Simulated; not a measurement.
# MnPd (Pm-3m): relaxation of cell and atoms with revPBE

Aim: the relaxation of cell and atoms of MnPd with revPBE.

All numbers are computed with an electronic-structure code; they aren't measurements. Logs are shortened: lines on timing, memory, paths and dates and some standing lists are left out, and cuts for length are marked.

## 1. The structure

It takes space group Pm-3m (No. 221, cubic). The conventional cell has a = 3.110 Å, b = 3.110 Å, c = 3.110 Å, α = 90.00°, β = 90.00°, γ = 90.00°. Pd (site symmetry m-3m) is surrounded by 8 Mn at 2.69 Å. Mn (site symmetry m-3m) has 8 Pd at 2.69 Å as nearest neighbours.

The cell comes from a database or a generator and needn't be the stable form of this composition.

## 2. Relaxation of cell and atoms, revPBE, collinear spin, ferromagnetic start

File input.yaml:

```yaml
crystal:
  lattice:
    - [3.11012508, 0.0, 0.0]
    - [0.0, 3.11012508, 0.0]
    - [0.0, 0.0, 3.11012508]
  atoms:
    - { symbol: Pd, position: [0.5, 0.5, 0.5] }
    - { symbol: Mn, position: [0.0, 0.0, 0.0], spin: 4.0 }
hamiltonian:
  xc: revpbe
  pseudopotentials: { kind: paw }
magnetization:
  spin_polarized: true
kpoints:
  mp_grid: { grid: [9, 9, 9] }
scf:
  occupations: { method: fermi_dirac, width: 0.05 }
output:
  forces: true
  stress: true
  eigenvalues: true
relax:
  f_tol: 0.01
  max_steps: 40
  cell: { stress_tol: 0.05 }
```

Potentials or basis: built-in PAW.

Run with:

```sh
> dft run input.yaml --threads 2 --pin off --max-ram 5632MiB --backend cpu --events-out ev --progress --plain --runs-dir out
```

The program printed:

```text
Warning: RAYON_NUM_THREADS=2 ignored (pool sized by the plan → 2); use --threads N
Engine: dft, aarch64-unknown-linux-gnu
Pseudopotentials: kind: paw
Pseudopotential: Pd, paw, valence charge 18, recommended cutoff 420 eV (normal), Pd.paw
Pseudopotential: Mn, paw, valence charge 15, recommended cutoff 420 eV (normal), Mn.paw
Functional definition: revPBE
  parameter kappa = 1.245
  parameter beta = 0.06672455060314922
  exchange = pbe_x(kappa = kappa, mu = beta*pi^2/3)
  correlation = pbe_c(beta = beta)
Crystal: 2 atoms, lattice volume = 30.084 Å³
Basis set: ecut = 420 eV, 619 PW (Γ), exchange–correlation on 48×48×48 points (8 copies of the dense FFT grid, shifted against one another)
Bands: 23, of which v1, the nominal top of the filled ones, is band 17 counted from 1 (16 counted from 0)
Symmetry: 48 space group operations
Space group: Pm-3m (ITA 221), of the structure as read, at distance tolerance 3.1e-5 Å
Magnetic group: BNS 221.92 (UNI 1594), of the structure as read, at distance tolerance 3.1e-5 Å
k-points: 35 of 729
Non-local potential: Pd, projectors of the file, l = 0: 2, l = 1: 2, l = 2: 2, l = 3: 1
Non-local potential: Mn, projectors of the file, l = 0: 3, l = 1: 2, l = 2: 3, l = 3: 1
PAW form: soft (Blöchl's): semilocal exchange-correlation on the pseudo side does not see the compensation charge
PAW frozen core: Pd, regenerated for the run's functional, and the local potential with it (the file was generated under x = pbe(κ = 0.804, μ = 0.2195149727645171), c = pbe(β = 0.06672455060314922))
PAW frozen core: Mn, regenerated for the run's functional, and the local potential with it (the file was generated under x = pbe(κ = 0.804, μ = 0.2195149727645171), c = pbe(β = 0.06672455060314922))
PAW one-centre angular grid: Pd, 590 points (default); XC on 64 Gauss nodes
PAW one-centre angular grid: Mn, 590 points (default); XC on 64 Gauss nodes
Initial density: superposition of atomic densities (chi_scale 0.1, normalization cell)
Starting moments: Σ|m| = 4 μB on 1 of 2 sites
Initial wavefunctions: pseudopotential atomic-orbital guess
Functional: x = revpbe(κ = 1.245, μ = 0.2195149727645171), c = pbe(β = 0.06672455060314922)
SCF iter   1: F=—  HF=-10882.570327 eV  |F-HF|=—  |Δ(HF+E_count)|=         —  Δρ=1.31e-1 (↑8.45e-2 ↓1.31e-1)  dr2=1.90e1  dr2_m=2.97e-1  M=4.459 μB ∫|m|=4.476 μB  β_m=0.30  ethr=3.10e-3  ⟨swp⟩=4.9  Hψ=6186  notcnv=0
Mixer restart at iter 1: flushing history
preconditioner: auto → none  [metal: Δε(μ)=0.040 eV  Ē_g=8.212 eV  σ=0.050 eV  W_gap=0.20  n_scr=6 (ndim 8)  ℏωp=27.9 eV  f_vac=0.000  D(μ)=1.76/eV (n_scr^D=18)  sad-step TF]
SCF iter   2: F=—  HF=-10881.157407 eV  |F-HF|=—  |Δ(HF+E_count)|=    1.41e0  Δρ=4.98e-2 (↑2.79e-2 ↓4.98e-2)  dr2=2.43e0  dr2_m=7.97e-2  M=4.373 μB ∫|m|=4.409 μB  β_m=0.37  ethr=3.10e-3  ⟨swp⟩=2.9  Hψ=3663  notcnv=0  defer=41
SCF iter   3: F=—  HF=-10880.913185 eV  |F-HF|=—  |Δ(HF+E_count)|=   2.44e-1  Δρ=1.84e-2 (↑1.84e-2 ↓1.30e-2)  dr2=1.00e-1  dr2_m=2.90e-2  M=4.341 μB ∫|m|=4.400 μB  β_m=0.48  ethr=3.10e-3  ⟨swp⟩=2.3  Hψ=2849  notcnv=0  defer=46
SCF iter   4: F=—  HF=-10880.929895 eV  |F-HF|=—  |Δ(HF+E_count)|=         —  Δρ=1.01e-2 (↑5.27e-3 ↓1.01e-2)  dr2=1.89e-2  dr2_m=1.01e-2  M=4.380 μB ∫|m|=4.450 μB  β_m=0.48  ethr=3.04e-4  ⟨swp⟩=2.5  Hψ=3222  notcnv=0  defer=49
Mixer restart at iter 4: flushing history
SCF iter   5: F=—  HF=-10880.932137 eV  |F-HF|=—  |Δ(HF+E_count)|=   2.24e-3  Δρ=8.22e-3 (↑8.22e-3 ↓4.36e-3)  dr2=5.57e-3  dr2_m=9.53e-3  M=4.399 μB ∫|m|=4.474 μB  β_m=0.58  ethr=5.72e-5  ⟨swp⟩=2.0  Hψ=2926  notcnv=0  defer=50
SCF iter   6: F=—  HF=-10880.936804 eV  |F-HF|=—  |Δ(HF+E_count)|=   4.67e-3  Δρ=3.73e-3 (↑1.71e-3 ↓3.73e-3)  dr2=7.62e-3  dr2_m=4.58e-4  M=4.380 μB ∫|m|=4.461 μB  β_m=0.58  ethr=1.69e-5  ⟨swp⟩=2.0  Hψ=3260  notcnv=0  defer=50
SCF iter   7: F=—  HF=-10880.940548 eV  |F-HF|=—  |Δ(HF+E_count)|=   3.74e-3  Δρ=2.77e-3 (↑2.77e-3 ↓1.78e-3)  dr2=4.99e-3  dr2_m=3.54e-4  M=4.397 μB ∫|m|=4.481 μB  β_m=0.47  ethr=1.69e-5  ⟨swp⟩=2.0  Hψ=3034  notcnv=0  defer=50
SCF iter   8: F=—  HF=-10880.939394 eV  |F-HF|=—  |Δ(HF+E_count)|=   1.15e-3  Δρ=7.00e-4 (↑7.00e-4 ↓4.62e-4)  dr2=6.98e-5  dr2_m=7.29e-5  M=4.391 μB ∫|m|=4.476 μB  β_m=0.59  ethr=1.51e-5  ⟨swp⟩=2.1  Hψ=2390  notcnv=0  defer=50
SCF iter   9: F=—  HF=-10880.939443 eV  |F-HF|=—  |Δ(HF+E_count)|=   4.90e-5  Δρ=1.68e-4 (↑1.68e-4 ↓6.98e-5)  dr2=4.52e-6  dr2_m=2.95e-6  M=4.391 μB ∫|m|=4.476 μB  β_m=0.72  ethr=2.12e-7  ⟨swp⟩=2.0  Hψ=2284  notcnv=0  defer=50
SCF iter  10: F=—  HF=-10880.939442 eV  |F-HF|=—  |Δ(HF+E_count)|=   1.24e-6  Δρ=1.88e-5 (↑1.88e-5 ↓1.69e-5)  dr2=1.58e-8  dr2_m=8.17e-8  M=4.390 μB ∫|m|=4.476 μB  β_m=0.86  ethr=1.37e-8  ⟨swp⟩=2.4  Hψ=2509  notcnv=0  defer=50
SCF iter  11: F=—  HF=-10880.939442 eV  |F-HF|=—  |Δ(HF+E_count)|=   4.70e-8  Δρ=1.19e-6 (↑1.19e-6 ↓1.02e-6)  dr2=1.08e-9  dr2_m=1.01e-10  M=4.390 μB ∫|m|=4.476 μB  β_m=0.91  ethr=4.78e-11  ⟨swp⟩=2.0  Hψ=2732  notcnv=0  defer=50
SCF iter  12: F=-10880.939442 eV  HF=-10880.939442 eV  |F-HF|=5.46e-11  |Δ(HF+E_count)|=  6.13e-10  Δρ=3.10e-7 (↑2.00e-7 ↓3.10e-7)  dr2=7.53e-11  dr2_m=5.24e-12  M=4.390 μB ∫|m|=4.476 μB  ethr=3.27e-12  ⟨swp⟩=4.4  Hψ=5119  notcnv=0
[... 49 lines left out ...]
SCF iter   4: F=—  HF=-10880.954647 eV  |F-HF|=—  |Δ(HF+E_count)|=   6.06e-6  Δρ=1.30e-5 (↑1.06e-5 ↓1.30e-5)  dr2=3.22e-8  dr2_m=5.66e-9  M=4.465 μB ∫|m|=4.547 μB  β_m=0.59  ethr=2.67e-10  ⟨swp⟩=2.4  Hψ=2168  notcnv=0
SCF iter   5: F=—  HF=-10880.954648 eV  |F-HF|=—  |Δ(HF+E_count)|=   5.55e-7  Δρ=7.60e-6 (↑7.33e-6 ↓7.60e-6)  dr2=1.47e-8  dr2_m=1.06e-8  M=4.465 μB ∫|m|=4.547 μB  β_m=0.77  ethr=9.76e-11  ⟨swp⟩=2.1  Hψ=2545  notcnv=0
SCF iter   6: F=—  HF=-10880.954648 eV  |F-HF|=—  |Δ(HF+E_count)|=   1.30e-7  Δρ=3.34e-6 (↑3.34e-6 ↓1.32e-6)  dr2=5.73e-9  dr2_m=4.74e-10  M=4.465 μB ∫|m|=4.547 μB  β_m=0.79  ethr=4.46e-11  ⟨swp⟩=2.2  Hψ=2755  notcnv=0
SCF iter   7: F=—  HF=-10880.954648 eV  |F-HF|=—  |Δ(HF+E_count)|=  1.20e-10  Δρ=4.14e-7 (↑4.14e-7 ↓1.94e-7)  dr2=1.12e-10  dr2_m=6.92e-12  M=4.465 μB ∫|m|=4.547 μB  β_m=0.90  ethr=1.74e-11  ⟨swp⟩=2.1  Hψ=2241  notcnv=0
SCF iter   8: F=—  HF=-10880.954647 eV  |F-HF|=—  |Δ(HF+E_count)|=   1.10e-6  Δρ=7.51e-8 (↑5.46e-8 ↓7.51e-8)  dr2=4.44e-12  dr2_m=2.16e-13  M=4.465 μB ∫|m|=4.547 μB  β_m=0.95  ethr=1.00e-12  ⟨swp⟩=2.0  Hψ=2418  notcnv=0
SCF iter   9: F=-10880.954647 eV  HF=-10880.954647 eV  |F-HF|=1.64e-11  |Δ(HF+E_count)|=  3.64e-12  Δρ=1.39e-7 (↑6.93e-8 ↓1.39e-7)  dr2=1.79e-11  dr2_m=4.32e-13  M=4.465 μB ∫|m|=4.547 μB  ethr=1.00e-12  ⟨swp⟩=3.9  Hψ=6143  notcnv=0
SCF 5 converged in 9 iterations: F = -10880.954647 eV  dr2 = 1.79e-11
relax step   5: F+E_penalty+E_count = -10880.95464694 eV  Δ(F+E_penalty+E_count) = -5.188e-4 eV  max|allowed force component| = 1.578e-30 eV/Å  Δτ_max = 0.0000 Å  P = -0.016 GPa  Ω = 31.205 Å³  stress off target by 1.56e-2 GPa  SCF on the basis re-selected at this cell (its energy is not comparable with the rows above)  (9 SCF iters)
basis re-selected at this cell: Δ(F+E_penalty+E_count) = -5.188e-4 eV, ΔP = -0.017 GPa vs the last step (what re-selecting the basis moved, of the pressure what is left beyond the Pulay correction that the steps carried, after the strain that the cell walked since its last selection, with what the two solves' SCF thresholds leave and, on support functions, any second-order correction that the steps lacked; it is no measure of the basis error at this ecutwfc). This SCF's stress stands 1.56e-2 GPa from its target on what of the cell is left free (relax.cell.stress_tol is 5.00e-2 GPa) and its largest allowed force component is 1.58e-30 eV/Å (relax.f_tol is 1.00e-2 eV/Å): within both
SCF converged after 9 iterations
Magnetization: 4.4647 μB (18.7324 up, 14.2676 down)
Absolute magnetization: 4.5470 μB (∫|ρ↑−ρ↓|, with the PAW one-centre terms)
Spin contamination: 0.0991 ħ² per cell (⟨S²⟩ above its minimum at these occupations)
Per-site moments (μB) at R_I (Å): [(0.33289850792765935, 1.1246830956550313), (4.004483837823717, 1.1246830956550313)]
Free energy (F): -10880.954647 eV
Harris-Foulkes:  -10880.954647 eV  (|F-HF|=1.64e-11)
Internal energy: -10880.937098 eV  (E = F + TS)
E sigma→0 (E₀):  -10880.945873 eV
Entropy (-TS):   -0.017548 eV (-8.774 meV/atom)
Fermi energy:    16.657972 eV
--- Per-component energies (eV) ---
  E_band       = -420.316737
  E_kinetic    = 812.939055
  E_local      = -3813.680087  (includes V_loc(G=0)·N_el)
  E_nonlocal   = 464.626462
  E_hartree    = 1552.283413
  E_xc         = -280.664874
  E_vxc        = -354.316471  (∫ρ·V_xc dr)
  E_paw        = -5063.755985  (= ΣΔE_a)
  E_vpaw       = -634.452712  (= ΣTr[D̂ρ^β])
  E_aug_tail   = 0.000165  (compensation charges beyond the density's cutoff)
  E_ewald      = -4552.571554
  E_core_change = -0.113693  (= ΣΔE_core)
  E_smearing   = -0.017548  (= −TS)
  E_closure    = 0.000000  (closes the sum)
  Σ components = -10880.954647   (vs F -10880.954647, Δ=0.00e0)
--- Forces (eV/Å), atoms counted from 1 ---
  atom   1  Pd     0.00000000    -0.00000000     0.00000000
  atom   2  Mn     0.00000000     0.00000000     0.00000000
  max |Σ_I F_I| component: 3.16e-30 eV/Å
--- Stress (GPa, compression-positive) ---
       -0.015591       0.000000       0.000000
        0.000000      -0.015591      -0.000000
        0.000000      -0.000000      -0.015591
  P = ⅓ Tr σ = -0.0156 GPa (-0.156 kbar)
--- Band table (eV; the first three rows and the last of 70) ---
  k-point 0 ↑: bands = ["-68.1436", "-64.8150", "-33.8768", "-33.8768", "-33.8768", "-33.4693", "-33.4693", "-33.4693", "8.7949", "11.4239", "11.4239", "13.4126", "13.4126", "13.4126", "14.7581", "14.7581", "15.6930", "15.6930", "15.6930", "24.0300", "24.0300", "24.0300", "30.3117"]
  k-point 1 ↑: bands = ["-68.1432", "-64.8148", "-33.8795", "-33.8736", "-33.8736", "-33.4758", "-33.4719", "-33.4719", "9.0099", "11.5139", "11.5334", "13.4108", "13.4108", "13.4760", "14.6546", "14.7982", "15.4969", "15.4969", "15.6189", "22.8062", "24.4725", "24.4725", "30.2543"]
  k-point 2 ↑: bands = ["-68.1423", "-64.8143", "-33.8862", "-33.8652", "-33.8652", "-33.4924", "-33.4788", "-33.4788", "9.6264", "11.7746", "11.8135", "13.4208", "13.4208", "13.6604", "14.3590", "14.9127", "15.0337", "15.0337", "15.4079", "20.5421", "25.6660", "25.6660", "30.0965"]
  k-point 34 ↓: bands = ["-67.8325", "-60.4595", "-33.5857", "-33.5853", "-33.5853", "-29.2305", "-29.2305", "-29.2300", "12.5301", "12.6064", "12.6064", "15.0798", "15.0798", "15.7692", "16.2546", "16.2546", "19.1255", "19.1255", "22.7105", "23.9693", "23.9693", "24.4531", "25.4092"]
--- Relaxed structure (4 steps of the walk, 4 accepted, 1 SCFs on fresh bases) ---
  F+E_penalty+E_count = -10880.95464694 eV   max|allowed force component| = 1.578e-30 eV/Å   (the final SCF, on the basis selected at the relaxed cell)
  cell:  # Å, volume = 31.2052 Å³
    - [3.148296184385231, -5.73766629265364e-34, 5.135813185032629e-34]
    - [-5.73766629265364e-34, 3.148296184385231, 0.0]
    - [-1.2839532962581572e-34, 0.0, 3.148296184385231]
  atoms:
    - { symbol: Pd, position: [0.5, 0.5, 0.5] }
    - { symbol: Mn, position: [-8.256602311691627e-35, -2.9027117502012227e-36, 7.74056466720639e-36] }
```

Wall time 9.9 s (2 threads of Arm Neoverse V1, shared host); peak memory 0.33 GiB.

What came out:

| Item | Value |
| --- | --- |
| Free energy | -10880.9546 eV |
| Relaxed volume | 15.60 Å³/atom |
| Relaxed cell | a = 3.148 Å, b = 3.148 Å, c = 3.148 Å, α = 90.00°, β = 90.00°, γ = 90.00° |
| Space group after relaxing (to 0.05 Å) | Pm-3m (No. 221) |
| Energy gained by relaxing | 7.6 meV/atom |
| Ionic steps | 5 |
| Pressure after relaxing | 0.0 GPa |
| Band gap on the k mesh | none (metal or under the smearing width) |
| Net moment | 4.46 μB per cell |
| Absolute moment | 4.55 μB per cell |
| Site moments | Pd +0.33; Mn +4.00 μB |

The path:
```csv
step,energy change (eV),largest force (eV/Å),volume (Å³)
1,0.0000,0.0000,30.08
2,-0.0139,0.0000,31.45
3,-0.0147,0.0000,31.22
4,-0.0147,0.0000,31.21
5,-0.0152,0.0000,31.21
```

Final structure:
```
Pd Mn
1.0
     3.14830    0.00000    0.00000
     0.00000    3.14830    0.00000
     0.00000    0.00000    3.14830
Pd Mn
1 1
Direct
  0.50000 0.50000 0.50000
  0.00000 0.00000 0.00000
```

Caveat: the plane-wave basis is chosen anew once the cell has moved, so the energies of steps on either side of that aren't comparable; the PAW data sets come from PBE, with cores solved anew for the run's functional, which leaves a small shift of forces and pressure.
